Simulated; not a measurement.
# Eu on an Ir site in LaB2Ir3, calculated

All numbers are calculated (PBEsol, collinear spin, no spin-orbit coupling; PAW set soft_2, 420 eV, k-mesh 4×4×4 shifted by half a step), not measured.

The relaxed host crystal (no gap at this level of theory):

```yaml
crystal:
  lattice:
    - [5.48676, 0.00000, 0.00000]
    - [-2.74338, 4.75167, 0.00000]
    - [0.00000, 0.00000, 3.14511]
  atoms:
    - { symbol: La, position: [0.00000, 0.00000, 0.00000] }
    - { symbol: B, position: [0.33333, 0.66667, 0.00000] }
    - { symbol: B, position: [0.66667, 0.33333, 0.00000] }
    - { symbol: Ir, position: [0.50000, 0.00000, 0.50000] }
    - { symbol: Ir, position: [0.50000, 0.50000, 0.50000] }
    - { symbol: Ir, position: [0.00000, 0.50000, 0.50000] }
```

Supercell of 18 atoms, rows of the matrix [[1,0,1],[0,1,1],[-1,-1,1]] times the cell vectors; Eu on an Ir site at (0.500, 0.000, 0.500) in fractions of the cell above. Atoms are relaxed at the host's cell. The cell loses 1 of its 9 Ir, so this is a heavily doped crystal.

Distances from the Eu atom (Å), by shell of the perfect crystal:

```csv
shell,perfect crystal,"relaxed, charge 0"
4 B,2.23,2.58
4 Ir,2.74,2.72
```

```tsv
charge	moment of the cell (μB)	moment on Eu (μB)	4f electrons on Eu	gap of the cell on the mesh (eV)
0	6.50	6.26	6.6	0.00
```

Formation energy of the neutral defect: 2.97 eV, taking atoms from and to the elements' standard states (no corrections for gases), so it belongs to those chemical potentials alone.

Relaxed cell at charge 0:

```
LaB2Ir3 Eu_Ir charge 0
1.0
     5.4868    0.0000    3.1451
    -2.7434    4.7517    3.1451
    -2.7434   -4.7517    3.1451
La B Eu Ir
3 6 1 8
Direct
  0.6741 0.6630 0.6630
  0.0000 0.0000 0.0000
  0.3259 0.3370 0.3370
  0.0000 0.3402 0.6598
  0.3648 0.5974 0.9971
  0.6352 0.0029 0.4026
  0.3648 0.9971 0.5974
  0.6352 0.4026 0.0029
  0.0000 0.6598 0.3402
  0.5000 0.0000 0.0000
  0.8156 0.3291 0.3291
  0.1844 0.6709 0.6709
  0.3054 0.2977 0.8038
  0.6946 0.7023 0.1962
  0.0000 0.0000 0.5000
  0.0000 0.5000 0.0000
  0.3054 0.8038 0.2977
  0.6946 0.1962 0.7023
```

Caveats: 4f shell without a U, which puts 4f levels too near the Fermi level; open f or d shells may hold a state above the lowest; small supercell, so energies and levels can be off by tenths of an eV; the atoms kept the symmetry of the start, so a distorted state could lie lower.

Wall time of the runs, where recorded: PBEsol single point (18 atoms), 2.7 s; PBEsol cell relaxation (6 atoms), 7 s; PBEsol relaxation (18 atoms), 2.1 min. They ran on 8 threads of Intel Xeon Platinum 8375C (Ice Lake). Launch command: `dft run input.yaml --threads 8 --pin off --max-ram 14336MiB --backend cpu --events-out ev --progress --plain --runs-dir out`. This isn't a like-for-like benchmark. The machines were shared with other jobs. The program was a development build.
